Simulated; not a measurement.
**BaSi6: competing structures**

Computed with DFT PBE, scalar-relativistic, plane waves, PAW. Settings: cutoff 420 eV, Γ-centred meshes no coarser than 0.19 Å⁻¹ for metals and 0.3 Å⁻¹ for insulators (2π included), Gaussian smearing.

These are static lattice energies at zero pressure. Larger cells and other orderings weren't all tried, so the list isn't exhaustive. The k mesh leaves about 4 meV/atom of noise in metals. No run is spin-polarised.

| # | started from | space group | atoms | V (Å³/atom) | ΔE (meV/atom) | gap on mesh (eV) |
| --- | --- | --- | --- | --- | --- | --- |
| 1 | database cell | Cmcm (No. 63) | 14 | 20.1 | 0 | 0.00 |
| 2 | sites of a reported CaB6 cell | Pm-3m (No. 221) | 7 | 28.1 | 596 | 0.00 |

The lowest structure: Space group Cmcm (No. 63), orthorhombic, a = 4.478 Å, b = 10.456 Å, c = 12.028 Å. Ba is coordinated by 2 Si at 3.21 Å and 16 Si at 3.41–3.63 Å; Si on Wyckoff site f (4 atoms of the primitive cell) is coordinated by 4 Si at 2.42–2.45 Å; Si on Wyckoff site f (4 atoms of the primitive cell) has 4 Si at 2.42–2.47 Å; Si on Wyckoff site f (4 atoms of the primitive cell) is coordinated by 4 Si at 2.41–2.47 Å. Its energy against the elements is -0.10 eV/atom. Formation energies are uncorrected and refer to the lowest elemental structures computed at the same level.

Space group Cmcm (No. 63). a = 4.478 Å, b = 10.456 Å, c = 12.028 Å, α = 90.00°, β = 90.00°, γ = 90.00°
| atom | site | symmetry | x | y | z |
| --- | --- | --- | --- | --- | --- |
| Ba | 4c | m2m | 0.0000 | 0.2776 | 0.7500 |
| Si | 8f | m.. | 0.0000 | 0.2458 | 0.0375 |
| Si | 8f | m.. | 0.5000 | 0.0611 | 0.8523 |
| Si | 8f | m.. | 0.0000 | 0.0220 | 0.0981 |

The second: Space group Pm-3m (No. 221), cubic, a = 5.819 Å. Ba has 24 Si at 4.27 Å; Si has 1 Si at 2.30 Å and 4 Si at 2.49 Å.

Cost: 6 of the runs behind this took 1.4 s to 11 min of wall time each (median 31 s), on one thread of Arm Neoverse N1 or Intel Xeon Platinum 8259CL (Skylake/Cascade Lake), where recorded. Launch command of the longest: `dft run input.yaml --threads 1 --pin off --max-ram 2560MiB --backend cpu --events-out ev --progress --plain --runs-dir out`. Some hosts were shared with other jobs. The program was a development build.
